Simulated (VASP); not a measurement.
# Sn: local potentials

Sn, Fd-3m (no. 227), 2 atoms in the cell. R2SCAN, local potentials; PAW potentials Sn_d (PBE set).

## Input

INCAR.step1:
```
PREC = Accurate
ENCUT = 700
EDIFF = 1E-6
ISMEAR = 0
SIGMA = 0.05
LASPH = True
LREAL = False
ALGO = Normal
NELM = 120
LWAVE = True
LCHARG = False
NBANDS = 21
KPAR = 2
METAGGA = R2SCAN
LMIXTAU = True
LVHAR = True
```

INCAR.step2, as INCAR.step1 but for:
```
- LWAVE = True
- LVHAR = True
+ ISTART = 1
+ LWAVE = False
+ LVTOT = True
```

KPOINTS:
```
Automatic mesh
0
Gamma
  10 10 10
  0 0 0
```

POSCAR:
```
Sn
1.0
    0.0000000000      3.2333428000      3.2333428000
    3.2333428000      0.0000000000      3.2333428000
    3.2333428000      3.2333428000      0.0000000000
Sn
2
Direct
    0.7500000000      0.7500000000      0.7500000000
    0.5000000000      0.5000000000      0.5000000000
```

Commands (each step's output is kept before the next begins):
```
cat potpaw_PBE.64/Sn_d/POTCAR > POTCAR
cp INCAR.step1 INCAR
mpirun -np 2 vasp_std > vasp.out
mv LOCPOT LOCPOT.hartree
cp INCAR.step2 INCAR
mpirun -np 2 vasp_std > vasp.out
mv LOCPOT LOCPOT.total
```

## Result

- Top filled level over the potential at the emptiest point (eV): -3.48
- Mean exchange-correlation potential (eV): -9.64
- Exchange-correlation potential at the emptiest point (eV): -6.11

Limits: the top filled level is the valence top on the mesh where the run has a gap and the Fermi level where it has none, and both move with the k mesh; with a meta-GGA the file holds only the multiplicative part of the exchange-correlation potential.

VASP 6.6.1 took 199 s on 2 cores (Intel Xeon Platinum 8488C (Sapphire Rapids)), a shared host.
